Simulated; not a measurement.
Crystal: Ag2S.

```
Ag S
1.0
     0.00000    3.12399    3.12399
     3.12399    0.00000    3.12399
     3.12399    3.12399    0.00000
Ag S
2 1
Direct
  0.25000 0.25000 0.25000
  0.75000 0.75000 0.75000
  0.00000 0.00000 0.00000
```

The cell is a database's computed one.

Below is the output of the program for this cell. Logs are shortened: lines on timing, memory, paths and dates and some standing lists are left out, and cuts for length are marked.

```text
Warning: RAYON_NUM_THREADS=2 ignored (pool sized by the plan → 2); use --threads N
Engine: dft, x86_64-unknown-linux-gnu
Pseudopotentials: kind: paw
Pseudopotential: Ag, paw, valence charge 19, recommended cutoff 420 eV (normal), Ag.paw
Pseudopotential: S, paw, valence charge 6, recommended cutoff 420 eV (normal), S.paw
Functional definition: RPBE
  parameter kappa = 0.804
  parameter beta = 0.06672455060314922
  exchange = rpbe_x(kappa = kappa, mu = beta*pi^2/3)
  correlation = pbe_c(beta = beta)
Crystal: 3 atoms, lattice volume = 60.976 Å³
Basis set: ecut = 420 eV, 1243 PW (Γ), exchange–correlation on 60×60×60 points (8 copies of the dense FFT grid, shifted against one another)
Bands: 27, of which v1, the nominal top of the filled ones, is band 22 counted from 1 (21 counted from 0)
Symmetry: 48 space group operations
Space group: Fm-3m (ITA 225), of the structure as read, at distance tolerance 3.9e-5 Å
k-points: 20 of 343
Non-local potential: Ag, projectors of the file, l = 0: 3, l = 1: 2, l = 2: 2, l = 3: 1
Non-local potential: S, projectors of the file, l = 0: 2, l = 1: 2, l = 2: 2
PAW form: soft (Blöchl's): semilocal exchange-correlation on the pseudo side does not see the compensation charge
PAW frozen core: Ag, regenerated for the run's functional, and the local potential with it (the file was generated under x = pbe(κ = 0.804, μ = 0.2195149727645171), c = pbe(β = 0.06672455060314922))
PAW frozen core: S, regenerated for the run's functional, and the local potential with it (the file was generated under x = pbe(κ = 0.804, μ = 0.2195149727645171), c = pbe(β = 0.06672455060314922))
PAW one-centre angular grid: Ag, 590 points (default); XC on 64 Gauss nodes
PAW one-centre angular grid: S, 110 points (default); XC on 64 Gauss nodes
Initial density: superposition of atomic densities (neutral atoms: chi_scale 0, normalization atom), corrected by the library's trained network
Initial wavefunctions: pseudopotential atomic-orbital guess
Functional: x = rpbe, c = pbe(β = 0.06672455060314922)
SCF iter   1: F=—  HF=-16102.614751 eV  |F-HF|=—  |Δ(HF+E_count)|=         —  Δρ=5.26e-3  dr2=1.88e-2  ethr=1.77e-3  ⟨swp⟩=5.2  Hψ=2058  notcnv=0
preconditioner: auto → none  [insulator: Δε(μ)=0.299 eV  Ē_g=9.308 eV  σ=0.050 eV  W_gap=0.77  n_scr=14 (ndim 8)  ℏωp=25.2 eV  f_vac=0.069  D(μ)=0.11/eV (n_scr^D=0)  ε∞_Penn≈8.3]
SCF iter   2: F=—  HF=-16102.612517 eV  |F-HF|=—  |Δ(HF+E_count)|=   2.23e-3  Δρ=3.36e-3  dr2=6.09e-3  ethr=4.26e-5  ⟨swp⟩=2.6  Hψ=1147  notcnv=0  defer=13
SCF iter   3: F=—  HF=-16102.610850 eV  |F-HF|=—  |Δ(HF+E_count)|=   1.67e-3  Δρ=8.17e-4  dr2=2.54e-4  ethr=1.38e-5  ⟨swp⟩=2.0  Hψ=778  notcnv=0  defer=13
SCF iter   4: F=—  HF=-16102.610884 eV  |F-HF|=—  |Δ(HF+E_count)|=   3.45e-5  Δρ=1.78e-4  dr2=2.49e-5  ethr=5.78e-7  ⟨swp⟩=2.4  Hψ=858  notcnv=0  defer=13
[... 38 lines left out ...]
basis re-selected at this cell: Δ(F+E_penalty+E_count) = -8.473e-4 eV, ΔP = -0.011 GPa vs the last step (what re-selecting the basis moved, of the pressure what is left beyond the Pulay correction that the steps carried, after the strain that the cell walked since its last selection, with what the two solves' SCF thresholds leave and, on support functions, any second-order correction that the steps lacked; it is no measure of the basis error at this ecutwfc). This SCF's stress stands 3.13e-2 GPa from its target on what of the cell is left free (relax.cell.stress_tol is 5.00e-2 GPa) and its largest allowed force component is 1.35e-17 eV/Å (relax.f_tol is 1.00e-2 eV/Å): within both
SCF converged after 6 iterations
Free energy (F): -16102.633086 eV
Harris-Foulkes:  -16102.633086 eV  (|F-HF|=2.55e-11)
Internal energy: -16102.631869 eV  (E = F + TS)
E sigma→0 (E₀):  -16102.632478 eV
Entropy (-TS):   -0.001217 eV (-0.406 meV/atom)
Fermi energy:    10.444506 eV
--- Per-component energies (eV) ---
  E_band       = -670.936914
  E_kinetic    = 1160.193550
  E_local      = -5983.036694  (includes V_loc(G=0)·N_el)
  E_nonlocal   = 190.972493
  E_hartree    = 2673.451673
  E_xc         = -464.483608
  E_vxc        = -552.644503  (∫ρ·V_xc dr)
  E_paw        = -8427.619286  (= ΣΔE_a)
  E_vpaw       = -833.325923  (= ΣTr[D̂ρ^β])
  E_aug_tail   = 0.000671  (compensation charges beyond the density's cutoff)
  E_ewald      = -5251.852831
  E_core_change = -0.257837  (= ΣΔE_core)
  E_smearing   = -0.001217  (= −TS)
  E_closure    = -0.000000  (closes the sum)
  Σ components = -16102.633086   (vs F -16102.633086, Δ=0.00e0)
--- Forces (eV/Å), atoms counted from 1 ---
  atom   1  Ag     0.00000000    -0.00000000     0.00000000
  atom   2  Ag     0.00000000     0.00000000    -0.00000000
  atom   3  S      0.00000000    -0.00000000    -0.00000000
  max |Σ_I F_I| component: 1.85e-17 eV/Å
--- Stress (GPa, compression-positive) ---
       -0.031294      -0.000000       0.000000
       -0.000000      -0.031294      -0.000000
        0.000000      -0.000000      -0.031294
  P = ⅓ Tr σ = -0.0313 GPa (-0.313 kbar)
--- Relaxed structure (3 steps of the walk, 3 accepted, 1 SCFs on fresh bases) ---
  F+E_penalty+E_count = -16102.63308584 eV   max|allowed force component| = 1.349e-17 eV/Å   (the final SCF, on the basis selected at the relaxed cell)
  cell:  # Å, volume = 63.8396 Å³
    - [-1.771437933311358e-34, 3.172147774268283, 3.172147774268283]
    - [3.172147774268283, -1.3056890834294956e-34, 3.172147774268283]
    - [3.172147774268283, 3.172147774268283, 5.254602408923576e-35]
  atoms:
    - { symbol: Ag, position: [0.25, 0.25, 0.25] }
    - { symbol: Ag, position: [0.7500000000000001, 0.7500000000000001, 0.7500000000000001] }
    - { symbol: S, position: [-7.795586050333447e-34, 7.109518821904293e-34, 5.425924827646792e-34] }
```

Q: What input gives this log?

A: Relaxation of cell and atoms with RPBE, no spin polarisation. The files as run (others can give the same):

input.yaml
```yaml
crystal:
  lattice:
    - [0.0, 3.123988, 3.123988]
    - [3.123988, 0.0, 3.123988]
    - [3.123988, 3.123988, 0.0]
  atoms:
    - { symbol: Ag, position: [0.25, 0.25, 0.25] }
    - { symbol: Ag, position: [0.75, 0.75, 0.75] }
    - { symbol: S, position: [0.0, 0.0, 0.0] }
hamiltonian:
  xc: rpbe
  pseudopotentials: { kind: paw }
kpoints:
  mp_grid: { grid: [7, 7, 7] }
scf:
  occupations: { method: fermi_dirac, width: 0.05 }
output:
  forces: true
  stress: true
relax:
  f_tol: 0.01
  max_steps: 40
  cell: { stress_tol: 0.05 }
```

Potentials or basis: built-in PAW.
Run with:
```sh
$ dft run input.yaml --threads 2 --pin off --max-ram 5632MiB --backend cpu --events-out ev --progress --plain --runs-dir out
```

Caveat: the plane-wave basis is chosen anew once the cell has moved, so the energies of steps on either side of that aren't comparable; the PAW data sets come from PBE, with cores solved anew for the run's functional, which leaves a small shift of forces and pressure.

The RPBE cell relaxation behind this (3 atoms in its input) took 1.1 s (wall time) on 2 threads of AMD EPYC 9R45 (Zen 5), with a peak memory of 0.47 GiB. The host was shared with other jobs. The program was a development build.
